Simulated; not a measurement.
# HfOs: a fit and a missing row

HfOs, Pm-3m, a = 3.224 Å. The structure is a COD entry; whether it is the stable form wasn't checked. The program: PBEsol, PAW, 420 eV, Γ-centred 14×14×14 mesh on 2 atoms, Gaussian smearing 0.10 eV; no spin polarisation. Symmetry fixes shape and atoms, so the cell is only scaled; pressure is positive in compression.

```tsv
V (Å³/atom)	P (GPa)
15.752	16.90
16.255	7.80
16.758	0.01
17.260	?
17.763	-12.37
```

Problem. Take V0 = 16.758 Å³/atom, count pressures from its P0 = 0.01 GPa, fit the third-order Birch–Murnaghan form to the other rows, and predict the missing pressure.

Solution. With the Eulerian strain f = ½[(V0/V)^(2/3) − 1] and y = (P − P0)/[3f(1 + 2f)^(5/2)], the form is the line y = B0 + 1.5 B0 (B0′ − 4) f. Rows (f, y): 0.02107, 241.0; 0.01026, 240.6; -0.01904, 238.8. Means f = 0.004097, y = 240.13; Σ(Δf)² = 0.0008614, ΣΔfΔy = 0.04844; the slope is their ratio. y = 239.9 + 56.23 f GPa, so B0 = 239.9 GPa and B0′ = 4 + 2 × (56.23)/(3 × 239.9) = 4.16. At V = 17.260, f = -0.00974, y = 239.35 and P = -6.65 GPa. The run gave -6.67 GPa, so the fit is 0.02 GPa too high, a small miss on the scale of the series.

Spin–orbit coupling is left out, which can shift energies with elements as heavy as these.

Wall times with 2 atoms in the input, where recorded: PBEsol single point (4 runs), 5.7 to 7.2 s each; PBEsol cell relaxation, 36 s. They ran on one thread of Arm Neoverse V1. Each time covers all that its run computed. The hosts were shared, and the program was a development build.
